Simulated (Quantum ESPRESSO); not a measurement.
Here is a Quantum ESPRESSO 7.5 calculation.

Contents of pw.in:

```
&CONTROL
  calculation = 'scf'
  prefix = 'pwscf'
  outdir = './tmp'
  pseudo_dir = './pseudo'
  tprnfor = .true.
  tstress = .true.
  disk_io = 'nowf'
/
&SYSTEM
  ibrav = 0
  nat = 10
  ntyp = 3
  ecutwfc = 55
  ecutrho = 440
  nbnd = 45
  occupations = 'smearing'
  smearing = 'fd'
  degauss = 0.00367493
/
&ELECTRONS
  conv_thr = 2d-09
  electron_maxstep = 120
  mixing_beta = 0.5
/
ATOMIC_SPECIES
Ta   180.9479 Ta_pbe_v1.uspp.F.UPF
O     15.9990 O.pbe-n-kjpaw_psl.0.1.UPF
Li     6.9400 li_pbe_v1.4.uspp.F.UPF
CELL_PARAMETERS angstrom
   2.5770000000    1.4878316437    4.5943333333
  -2.5770000000    1.4878316437    4.5943333333
   0.0000000000   -2.9756632874    4.5943333333
ATOMIC_POSITIONS crystal
Ta     0.4915620000    0.5021390000    0.4952880000
Ta     1.0110830000    0.9913890000    0.9937080000
O      0.1235740000    0.7673430000    0.3988700000
O      0.7732620000    0.3875790000    0.1266310000
O      0.3877800000    0.1400390000    0.7751370000
O      0.8694950000    0.2799570000    0.6489220000
O      0.6392910000    0.8700330000    0.2772170000
O      0.2687250000    0.6443780000    0.8866990000
Li     0.2306170000    0.2141760000    0.2190560000
Li     0.7209800000    0.7096370000    0.7198820000
K_POINTS automatic
6 6 6 0 0 0
```

Potentials or basis: SSSP 1.3 efficiency PBE.

Command:

```bash
$ OMP_NUM_THREADS=1 pw.x -in pw.in > pw.out
```

Task: What does it give for the band gap on the k mesh?

Result: 3.97 eV, indirect (least direct gap 3.99 eV).

Task: Predict the largest force.

Result: 2.974 eV/Å.

Task: Estimate the pressure.

Result: 7.1 GPa.

Forces in eV/Å, atoms in the order of the input:
```
Ta   1.029  1.460  0.912
Ta  -2.635 -0.856  1.081
O   -0.690  0.372 -0.251
O   -0.262 -0.648  0.430
O    0.509 -1.292 -0.827
O    0.365  0.351 -0.288
O   -0.321  0.359  0.366
O    2.124  0.270 -1.287
Li  -0.119 -0.044 -0.055
Li   0.001  0.029 -0.081
```

Caveat: spin-orbit coupling is left out, which moves the levels of the heavy elements. A k mesh can miss the band edges.

Timing: the PBE single point behind this (10 atoms in its input) needed 13 min of wall time on one thread of Intel Xeon Platinum 8259CL (Skylake/Cascade Lake). The host was shared with other jobs, which can slow a run.
